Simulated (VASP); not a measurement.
TiMo: single point with PBE

The system is TiMo, a slab with vacuum.

```
CELL_PARAMETERS angstrom
2.82323 0.00000 0.00000
-1.02771 2.62954 0.00000
0.00000 0.00000 25.74752
ATOMIC_POSITIONS crystal
Ti 0.50000 0.50000 0.29129
Ti 0.50000 0.50000 0.45826
Ti 0.50000 0.50000 0.62523
Mo 0.00000 0.00000 0.37477
Mo 0.00000 0.00000 0.54174
Mo 0.00000 0.00000 0.70871
```

The cell isn't the ideal one: (0 0 1) slab cut from the bulk.

```json
{"Program": "VASP 6.6.1", "Task": "single point", "Functional": "PBE", "Potentials or basis": "VASP PAW PBE potentials, release 64 (Ti_sv, Mo_sv)", "Cutoff": "520 eV", "k mesh": "13 × 13 × 1", "Occupations": "gaussian, width 0.1 eV", "Spin": "no spin polarisation", "Dipole correction": "yes", "Further INCAR settings": "ALGO = Fast; EDIFF = 1e-06; NBANDS = 48"}
```

The largest force is 0.607 eV/Å and the band gap on the k mesh is none (metal or under the smearing width).

Forces in eV/Å, atoms in the order of the input:
```
Ti   0.000  0.000  0.529
Ti   0.000  0.000  0.141
Ti   0.000  0.000  0.343
Mo   0.000  0.000 -0.607
Mo   0.000  0.000 -0.151
Mo   0.000  0.000 -0.255
```

Levels at points of the mesh, in eV from the Fermi level:
```csv
k point,band 36,band 37,band 38,band 39,band 40,band 41,band 42,band 43
"(0.00, 0.00, 0.00)",-0.13,0.07,0.14,0.22,0.44,0.56,0.65,0.85
```

Run time: 13 min on 1 thread of Intel(R) Xeon(R) Platinum 8559C (Emerald Rapids) (shared host), peak memory 0.56 GiB.
